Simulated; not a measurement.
## Step by step: InRh, atoms shaken at random, then relaxed in the fixed cell

These are results of DFT, PBE, all-electron LAPW, scalar-relativistic, not measurements.

Command: `dft run input.yaml --threads 1 --pin off --max-ram 2048MiB --backend cpu --events-out ev --progress --plain --runs-dir out` The run took about 240 s on 1 thread of a shared machine.

```yaml
crystal:
  lattice:
    - [3.196, 0.0, 0.0]
    - [0.0, 3.196, 0.0]
    - [0.0, 0.0, 3.196]
  atoms:
    - { symbol: In, position: [0.54099988, 0.48931382, 0.49742138] }
    - { symbol: Rh, position: [0.00033347, 0.0572467, -0.02145678] }
kpoints:
  mp_grid: { grid: [7, 7, 7] }
scf:
  occupations: { method: fermi_dirac, width: 0.05 }
hamiltonian:
  xc: pbe
  pseudopotentials: { kind: all_electron, lapw: { basis_error: 0.001 } }
output:
  forces: true
  stress: true
relax:
  f_tol: 0.01
  max_steps: 80
```

Spin–orbit coupling is left out, though it moves levels of the heavy atoms by tenths of an eV or more.

The cell comes from COD entry 1539275, which wasn't checked; take it as a given geometry. The listed cell was then made from it by scaling, straining or moving an atom.

Each frame lists Cartesian positions (Å) and forces (eV/Å). Free energies count from the first step, -290233.8024 eV.

The walk took 4 evaluations in all; steps that aren't listed are left out.

Step 1: E = 0.0 meV

```
In    1.7290    1.5638    1.5898    -1.050   1.557  -0.516
Rh    0.0011    0.1830   -0.0686     1.050  -1.557   0.516
```

Step 2:

```
In    1.6642    1.6861    1.5614
Rh    0.0659    0.0607   -0.0402
```

(1) Give the energy and forces of step 2.

(2) How does the relaxation end?

Results:

(1) E = -235.8 meV
```
In    1.6642    1.6861    1.5614    -0.002  -0.181  -0.024
Rh    0.0659    0.0607   -0.0402     0.002   0.181   0.024
```

(2) It converges, with a = 3.196 Å, b = 3.196 Å, c = 3.196 Å, α = 90.00°, β = 90.00°, γ = 90.00° (conventional cell, space group Pm-3m). The last solve (at the final positions) gives E = -238.3 meV:
```
In    1.6640    1.6725    1.5596     0.000  -0.001   0.000
Rh    0.0661    0.0743   -0.0384     0.000   0.001   0.000
```
